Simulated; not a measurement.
Input and command of a calculation (plane waves; scalar-relativistic PAW potentials unless the input names others):

```yaml
crystal:
  lattice:
    - [4.0712265461, 0.0, 0.0]
    - [0.0, 4.0712265461, 0.0]
    - [0.0, 0.0, 5.64490413]
  atoms:
    - { symbol: C, position: [0.1901665325, 0.1901665325, 0.0] }
    - { symbol: C, position: [0.3098334675, 0.6901665325, 0.75] }
    - { symbol: C, position: [0.6901665325, 0.3098334675, 0.25] }
    - { symbol: C, position: [0.8098334675, 0.8098334675, 0.5] }
    - { symbol: O, position: [0.6541315615, 0.72886646, 0.7083794073] }
    - { symbol: O, position: [0.3458684385, 0.27113354, 0.2083794073] }
    - { symbol: O, position: [0.72886646, 0.6541315615, 0.2916205927] }
    - { symbol: O, position: [0.22886646, 0.8458684385, 0.9583794073] }
    - { symbol: O, position: [0.27113354, 0.3458684385, 0.7916205927] }
    - { symbol: O, position: [0.1541315615, 0.77113354, 0.5416205927] }
    - { symbol: O, position: [0.8458684385, 0.22886646, 0.0416205927] }
    - { symbol: O, position: [0.77113354, 0.1541315615, 0.4583794073] }
basis:
  ecutwfc: 420
  ecutrho_ratio: 2
kpoints:
  mp_grid: { grid: [6, 6, 4] }
hamiltonian:
  xc: pbe
scf:
  occupations: { method: gaussian, width: 0.02 }
  max_iter: 75
output:
  forces: true
  eigenvalues: true
  stress: true
```

```bash
dft run input.yaml --threads 2 --pin off --max-ram 5120MiB --backend cpu --events-out ev --progress --plain --runs-dir out
```

Abridged log:
```
Basis set: ecut = 420 eV, 1843 PW (Γ), exchange–correlation on 48×48×64 points (8 copies of the dense FFT grid, shifted against one another)
Bands: 44, of which v1, the nominal top of the filled ones, is band 32 counted from 1 (31 counted from 0)
Symmetry: 8 space group operations
k-points: 30 of 144 (time reversal used)
SCF iter   1: F=—  HF=-5532.994407 eV  |F-HF|=—  |Δ(HF+E_count)|=         —  Δρ=9.10e-3  dr2=4.18e-2  ethr=1.77e-3  ⟨swp⟩=6.1  Hψ=5136  notcnv=0  defer=16
SCF iter   2: F=—  HF=-5532.987870 eV  |F-HF|=—  |Δ(HF+E_count)|=   6.54e-3  Δρ=3.58e-3  dr2=3.30e-3  ethr=6.53e-5  ⟨swp⟩=3.0  Hψ=2689  notcnv=0  defer=131
SCF iter   3: F=—  HF=-5532.988554 eV  |F-HF|=—  |Δ(HF+E_count)|=   6.84e-4  Δρ=1.56e-3  dr2=7.24e-4  ethr=5.15e-6  ⟨swp⟩=2.2  Hψ=1787  notcnv=0  defer=41
automatic band count: iteration 3 solves 41 bands in place of 44: the levels show a gap, and the empty bands left out lie too high to hold charge; the band table lists the bands solved (type scf.n_extra_bands for more)
SCF iter   4: F=—  HF=-5532.988878 eV  |F-HF|=—  |Δ(HF+E_count)|=   3.24e-4  Δρ=1.47e-4  dr2=1.58e-5  ethr=1.13e-6  ⟨swp⟩=2.9  Hψ=2381  notcnv=0  defer=41
SCF iter   5: F=—  HF=-5532.988841 eV  |F-HF|=—  |Δ(HF+E_count)|=   3.69e-5  Δρ=2.26e-5  dr2=4.18e-7  ethr=2.46e-8  ⟨swp⟩=2.0  Hψ=2148  notcnv=0  defer=41
SCF iter   6: F=-5532.988842 eV  HF=-5532.988842 eV  |F-HF|=2.59e-8  |Δ(HF+E_count)|=   7.80e-7  Δρ=4.56e-6  dr2=1.24e-8  ethr=1.56e-10  ⟨swp⟩=9.9  Hψ=5783  notcnv=0
SCF 1 converged in 6 iterations: F = -5532.988842 eV  dr2 = 1.24e-8
SCF converged after 6 iterations
Free energy (F): -5532.988842 eV
Harris-Foulkes:  -5532.988842 eV  (|F-HF|=2.59e-8)
Internal energy: -5532.988842 eV  (E = F + TS)
E sigma→0 (E₀):  -5532.988842 eV
Fermi energy:    9.030448 eV
--- Forces (eV/Å), atoms counted from 1 ---
  atom   1  C     -0.00005575    -0.00005575     0.00000000
  atom   2  C      0.00005575    -0.00005575     0.00000000
  atom   3  C     -0.00005575     0.00005575     0.00000000
  atom   4  C      0.00005575     0.00005575     0.00000000
  atom   5  O     -0.00004349     0.00786297    -0.01541588
  atom   6  O      0.00004349    -0.00786297    -0.01541588
  atom   7  O      0.00786297    -0.00004349     0.01541588
  atom   8  O      0.00786297     0.00004349    -0.01541588
  atom   9  O     -0.00786297     0.00004349     0.01541588
  atom  10  O     -0.00004349    -0.00786297     0.01541588
  atom  11  O      0.00004349     0.00786297     0.01541588
  atom  12  O     -0.00786297    -0.00004349    -0.01541588
--- Stress (GPa, compression-positive) ---
        1.117078       0.000000       0.000000
        0.000000       1.117078       0.000000
        0.000000       0.000000       0.921720
  P = ⅓ Tr σ = 1.0520 GPa (10.520 kbar)
```

Task: What should be changed?

Result: The fault is a density cutoff too low for products of the waves, which reach up to 4 times the waves' cutoff (basis.ecutrho_ratio: not typed → 2, the first being the value of the sound run). Setting it back cures it. The log, from which this was withheld above, says: «Warning: basis.ecutrho_ratio = 2 (ecutrho = 840 eV) is below the records' recommended 1680 eV» «settings of this run that can trade accuracy for cost: basis.ecutrho_ratio < 4. Do not mix this run's numbers with those of runs without the same settings; the input reference describes each key» The run converged all the same, with an energy at zero smearing 4.36 meV/atom below the reference's, pressure 1.05 GPa, largest force 0.017 eV/Å, gap on the mesh 6.64 eV, so convergence alone doesn't show that an input is right. A reference run on usual settings, whose relaxation ended at this geometry, converged, and the end of its own relaxation has pressure 0.00 GPa, largest force 0.006 eV/Å, gap on the mesh 6.63 eV.

The run took 4.4 s on 2 threads of Arm Neoverse V1, with other jobs on the host, peak memory 0.33 GiB.